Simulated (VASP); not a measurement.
# SrTe: single point with r2SCAN

Crystal: SrTe.

```xyz
2
Lattice="4.1284 0.0000 0.0000 0.0000 4.1284 0.0000 0.0000 0.0000 4.1284" Properties=species:S:1:pos:R:3 pbc="T T T"
Sr    0.0000    0.0000    0.0000
Te    2.0642    2.0642    2.0642
```

The cell comes from a database or a generator and needn't be the stable form of this composition.

The cell isn't the ideal one: volume scaled by 1.03.

- Program: VASP 6.6.1
- Task: single point
- Functional: r2SCAN
- Potentials or basis: VASP PAW PBE potentials, release 64 (Sr_sv, Te)
- Cutoff: 520 eV
- k mesh: 6 × 6 × 6
- Occupations: fermi-dirac, width 0.01 eV
- Spin: no spin polarisation

```yaml
Pressure: -1.2 GPa
Band_gap_on_the_k_mesh: 0.95 eV, direct
```

Levels at points of the mesh, in eV from the valence-band top:
```tsv
k point	band 4	band 5	band 6	band 7	band 8	band 9	band 10	band 11	band 12	band 13
(0.00, 0.00, 0.00)	-18.72	-11.25	-0.72	-0.72	-0.72	1.38	1.38	2.32	5.04	5.04
(0.50, 0.00, 0.00)	-18.70	-10.60	-4.15	-0.90	-0.90	2.31	4.67	5.40	5.45	5.49
(0.50, 0.50, 0.00)	-18.69	-10.39	-2.95	-2.95	0.00	0.95	3.35	3.49	3.49	6.42
(0.50, 0.50, 0.50)	-18.82	-9.90	-3.19	-3.19	-3.19	3.75	3.75	3.75	6.53	6.53
```

Wall time 100 s on 1 thread of AMD EPYC 7R43 64-Core Processor (Zen 3), with other jobs on the host, peak memory 0.15 GiB.

Caveat: the PAW data sets were made with another functional, which shifts forces and pressure a little; spin-orbit coupling is left out, which moves the levels of the heavy elements. A k mesh can miss the band edges.
